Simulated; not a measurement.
# A vibration from a frozen displacement in AlAs

All numbers below come from an electronic-structure code, DFT PBE, scalar-relativistic, plane waves, PAW. Settings: plane waves to 420 eV, k-mesh 8×8×8 (Γ-centred), Gaussian smearing 0.05 eV. No spin polarisation. Energies are free energies at this smearing, counted from the undisturbed cell; pressure is positive in compression.

Zero of the scan (as given, not relaxed at this level; it stands at 2.6 GPa):

```
Al As
1.0
     0.00000    2.83040    2.83040
     2.83040    0.00000    2.83040
     2.83040    2.83040    0.00000
Al As
1 1
Direct
  0.00000 0.00000 0.00000
  0.75000 0.75000 0.75000
```

Every Al atom is moved by x along the Cartesian unit vector (0.000, -0.707, -0.707); the cell and all other atoms stay fixed. The cell's volume is 45.35 Å³; the moved atoms weigh 26.982 u together and the others 74.922 u. Some rows repeat others by symmetry and weren't run.

| x (Å) | ΔE (meV/cell) | total force on the moved atoms along the move (eV/Å) | pressure (GPa) |
| --- | --- | --- | --- |
| -0.2000 | 190.35 | 1.9174 | 3.6836 |
| -0.1750 | 145.49 | 1.6720 | 3.4234 |
| -0.1500 | 106.73 | 1.4289 | 3.1994 |
| -0.1250 | 74.03 | 1.1878 | 3.0110 |
| -0.1000 | 47.33 | 0.9484 | 2.8576 |
| -0.0750 | 26.60 | 0.7101 | 2.7387 |
| -0.0500 | 11.82 | 0.4729 | 2.6541 |
| -0.0250 | 2.95 | 0.2363 | 2.6034 |
| 0.0000 | 0.00 | 0.0000 | 2.5866 |
| 0.0250 | 2.95 | -0.2363 | 2.6034 |
| 0.0500 | 11.82 | -0.4729 | 2.6541 |
| 0.0750 | 26.60 | -0.7101 | 2.7387 |
| 0.1000 | 47.33 | -0.9484 | 2.8576 |
| 0.1250 | 74.03 | -1.1878 | 3.0110 |
| 0.1500 | 106.73 | -1.4289 | 3.1994 |
| 0.1750 | 145.49 | -1.6720 | 3.4234 |
| 0.2000 | 190.35 | -1.9174 | 3.6836 |

What frequency belongs to this motion?

The force constant is k = −dF/dx = 9.453 eV/Å², from the parabola through x = -0.0250, 0 and 0.0250. In every cell the moved atoms swing against the rest, so the mass is μ = m₁m₂/(m₁ + m₂) = 19.837 u, and ν̃ = 521.5 cm⁻¹ × √(|k|/μ) = 360 cm⁻¹, at this cell's pressure of 2.6 GPa. To first order in x, and within 1 %, the force on every atom lies along the move and, within each of the two groups, in proportion to the atom's mass, so this is itself a mode at the zone centre of this cell, taken without macroscopic field (the transverse frequency in a polar insulator).

How far does the harmonic law reach?

At x = -0.200 Å, kx²/2 = 189.05 meV against the computed 190.35 meV (+0.7 %): the well is still close to harmonic there.

The pressure changes with x². What does that say about the frequency under compression?

With E = k(V)x²/2, k ∝ V^(−2γ) and x scaling with the cell as V^(1/3), P − P0 = −∂E/∂V = (2γ − 2/3) ΔE/V. At x = 0.0500 Å, V(P − P0) = 45.35 × 0.06752 / 160.2 eV = 19.11 meV and ΔE = 11.82 meV, so γ = 1/3 + V(P − P0)/(2ΔE) = 1.14. This is the Grüneisen parameter of the motion under uniform scaling of the cell: shrinking the cell evenly by 1 % in volume raises the frequency by about 1.14 %.

The frequency lies close to the measured transverse optical mode of AlAs. The restoring force comes from stretching and bending stiff, partly ionic sp³ bonds, and the light Al atom carries most of the motion. The good agreement probably owes something to the volume: the cell is near the experimental one, whereas PBE on its own prefers a larger cell, in which the positive Grüneisen parameter implies a softer mode.

The symmetric well doesn't mean that cubic anharmonicity is absent. In zinc blende the third-order term couples displacements along all three cubic axes, and it vanishes for this direction because one component is zero. The slight stiffening at large amplitude therefore reflects quartic and higher even terms, while a move along a bond would make the two signs of x inequivalent.

The rise in pressure with displacement shows that this vibration favours expansion. The sign of the total thermal expansion doesn't follow, since transverse acoustic modes in tetrahedral semiconductors often soften under compression and pull the other way at low temperature.

Run times: 9 of the runs behind this (PBE single point; inputs of 2 atoms) took 1.2 to 5.8 s of wall time each (median 5.3 s), on one thread (processor not recorded). The program was a development build.
